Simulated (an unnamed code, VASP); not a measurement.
**Two plane-wave programs on Fe**

```
CELL_PARAMETERS angstrom
2.45028 0.00000 0.00000
-1.22514 2.12200 0.00000
0.00000 0.00000 3.86738
ATOMIC_POSITIONS crystal
Fe 0.33333 0.66667 0.25000
Fe 0.66667 0.33333 0.75000
```

Change from the starting cell: volume scaled by 1.02, PAW files.

Alike in both runs: task electric field gradients; functional PBE; k mesh 17 × 17 × 10; occupations fermi-dirac, width 0.08 eV; no spin polarisation.

|  | VASP | unnamed code |
| --- | --- | --- |
| version | VASP 6.6.1 | unnamed code |
| potentials or method | VASP PAW PBE potentials, release 64 (Fe) | PAW with the unnamed code's default frozen-core files, scalar-relativistic |
| plane-wave cutoff (eV) | 520 | 420 |
| valence electrons in the cell | 16 | 32 |

VASP gave:

- pressure (GPa): 3.8
- largest component of the traceless stress (GPa): 0.57
- Vzz of the field gradient on the site that differs most (V/Å²): -7.5

Question: Which values does the unnamed code return?

Answer: Pressure (GPa): 4.5; largest component of the traceless stress (GPa): 0.71; Vzz of the field gradient on the site that differs most (V/Å²): -4.2.

The two sets of potentials don't hold the same shells in valence.

Caveats: the run has no spin polarisation. Spin polarisation is off, so any magnetic state and its effect on volume and gap are missing.

Cost of the runs:

- unnamed code: 7.1 s of wall time on 1 thread of an Arm Neoverse V1, started by `dft run input.yaml --threads 1 --pin off --max-ram 3072MiB --backend cpu --events-out ev --progress --plain --runs-dir out`.

Each time is that of a single run on a host shared with other jobs, which can slow it. A time includes anything else that the run computed. The unnamed code was a development build. These times show the scale of the cost.
